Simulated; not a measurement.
# Computed properties of Cs$_{2}$O

```
CELL_PARAMETERS angstrom
2.09896 1.21184 6.69800
-2.09896 1.21184 6.69800
0.00000 -2.42368 6.69800
ATOMIC_POSITIONS crystal
Cs 0.25788 0.25788 0.25788
Cs 0.74212 0.74212 0.74212
O 0.00000 0.00000 0.00000
```

Atoms are numbered in the order listed.

The cell is the one relaxed in the Materials Project (mp-7988), not relaxed further here; entries there can be hypothetical.

Spin–orbit coupling is left out, though it moves levels of the heavy atoms by tenths of an eV or more.

Methods: DFT, PBE, all-electron LAPW, scalar-relativistic; DFT, PBE, PAW with the program's default frozen-core files, scalar-relativistic; DFT, PBE, all-electron PAW with datasets made for the crystal, scalar-relativistic.

For LAPW: a Γ-centred 8×8×8 k mesh, Fermi–Dirac smearing of 0.01 eV, basis error target 0.5 meV/atom, no spin polarisation. PAW takes a cutoff of 420 eV at this cell. The crystal-made all-electron datasets (AE datasets) take a cutoff of 220 eV at this cell. The runs share mesh, smearing and spin set-up. Values come from LAPW unless marked.

No spin–orbit coupling: at heavy atoms the gradients can be off by tens of per cent for that reason.

```yaml
Field_gradients_Vzz_crystal-made_datasets: Cs1 6.51 (η = 0.00), O3 0.02 (η = 0.00) in 10²¹ V/m²
Smallest_direct_gap_on_the_path: 1.54 eV
Largest_force: 0.014 eV/Å on Cs1
Pressure_at_this_cell: 0.69 GPa
Volume_per_atom: 34.07 Å³
```

Problem. Bader charges (from the PAW run): what does the calculation give?

Solution. Cs1 +0.68, O3 -1.36 e.

Problem. Give the computed value. Löwdin charges (with 0.39 e of the cell spilling out of the atomic basis, so their sizes and signs hang on that basis).

Solution. Cs1 0.83, O3 -1.28 e.

Problem. Predict this quantity. Band gap.

Solution. 1.01 eV, indirect from L (0.5, 0, 0) to Γ.

Timing: 3 timed runs behind this (inputs of 3 atoms) took 17 to 34 s of wall time each, on one thread (processor not recorded). The program was a development build.
